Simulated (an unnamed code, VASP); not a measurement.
## Ni3Ge in VASP and in the unnamed code

```
CELL_PARAMETERS angstrom
3.45827 0.00000 0.00000
0.00000 3.45827 0.00000
0.00000 0.00000 3.45827
ATOMIC_POSITIONS crystal
Ge 0.00000 0.00000 0.00000
Ni 0.50000 0.50000 0.00000
Ni 0.00000 0.50000 0.50000
Ni 0.50000 0.00000 0.50000
```

Change from the starting cell: volume scaled by 0.94.

Alike in both runs: task single point; functional PBE; k mesh 8 × 8 × 8; occupations fermi-dirac, width 0.05 eV; collinear spin, ferromagnetic start.

|  | VASP | unnamed code |
| --- | --- | --- |
| version | VASP 6.6.1 | unnamed code |
| potentials or method | VASP PAW PBE potentials, release 64 (Ge_d, Ni) | unnamed-code PAW |
| plane-wave cutoff (eV) | 520 | 420 |
| valence electrons in the cell | 44 | 68 |

|  | VASP | unnamed code | unnamed code less VASP |
| --- | --- | --- | --- |
| gap on the k mesh at the Fermi level (eV) | none | none | - |
| pressure (GPa) | 25.0 | 24.9 | -0.09 |
| net moment per atom (μB) | 0.00 | 0.00 | 0.000 |

A gap of «none» marks a metal or a gap that the smearing closes. The functional is the same, so the differences come from potentials, cutoffs and numerics. The two sets of potentials don't hold the same shells in valence.

Caveats: the starting moments weren't kept (unnamed code).

How long it took:

- unnamed code: 12 s of wall time on 2 threads of an Arm Neoverse N1, started by `dft run input.yaml --threads 2 --pin off --max-ram 5120MiB --backend cpu --events-out ev --progress --plain --runs-dir out`.

Each time is that of a single run on a host shared with other jobs, which can slow it. A time includes anything else that the run computed. The unnamed code was a development build.
